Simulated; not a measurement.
# BiTeBr under changes of volume

One of the cells (36.500 Å³/atom); the others are scaled copies at fixed shape and fractional positions:

```xyz
3
Lattice="4.3096 0.0000 0.0000 -2.1548 3.7322 0.0000 0.0000 0.0000 6.8078" Properties=species:S:1:pos:R:3 pbc="T T T"
Bi    0.0000    0.0000    0.0419
Te    0.0000    2.4882    1.7764
Br    2.1548    1.2441    4.9896
```

The cell is a database's computed one.

| Quantity | Value |
| --- | --- |
| Program | unnamed code |
| Functional | PBEsol |
| Potentials or basis | built-in PAW |
| Cutoff | 420 eV (not typed: the program's choice for these potentials) |
| k mesh | 7 × 7 × 4 |
| Occupations | fermi-dirac, width 0.05 eV |
| Spin | no spin polarisation |

| volume (Å³/atom) | energy over the lowest point (meV/atom) | pressure (GPa) | largest force (eV/Å) |
| --- | --- | --- | --- |
| 34.310 | 5.84 | 1.6 | 0.486 |
| 35.040 | 0.75 | 0.6 | 0.284 |
| 35.770 | 0.00 | -0.3 | 0.109 |
| 36.500 | 3.11 | -1.1 | 0.112 |
| 37.230 | ? | ? | ? |
| 37.960 | 19.32 | -2.4 | 0.389 |
| 38.690 | 31.70 | -3.0 | 0.528 |

Q: What does the run at 37.230 Å³/atom give?

A: Energy over the lowest point 9.68 meV/atom; pressure -1.8 GPa; largest force 0.240 eV/Å.

Worked out: A Birch-Murnaghan fit of order 3 (a polynomial in V^(-2/3)) to the other rows has its minimum at 35.54 Å³/atom with B0 = V·E''(V) = 43 GPa and B' = 4.6 at fixed shape and positions, which overstates the stiffness. It gives 9.68 meV/atom at 37.230 Å³/atom, against the run's 9.68, and -dE/dV = -1.8 GPa, against -1.8.

Energies are extrapolated to zero smearing.

Caveats: this functional lacks dispersion, which binds the layers, so the pressure and a relaxed spacing across them are unreliable; the PAW data sets come from PBE, with cores solved anew for the run's functional, which leaves a small shift of forces and pressure.

Time and hardware: 7 timed runs behind this (PBEsol single point; inputs of 3 atoms) took 4.6 to 7.5 s of wall time each (median 5.6 s), on 2 threads of Arm Neoverse V1. Launch command: `dft run input.yaml --threads 2 --pin off --max-ram 5632MiB --backend cpu --events-out ev --progress --plain --runs-dir out`. The hosts were shared, and the program was a development build.
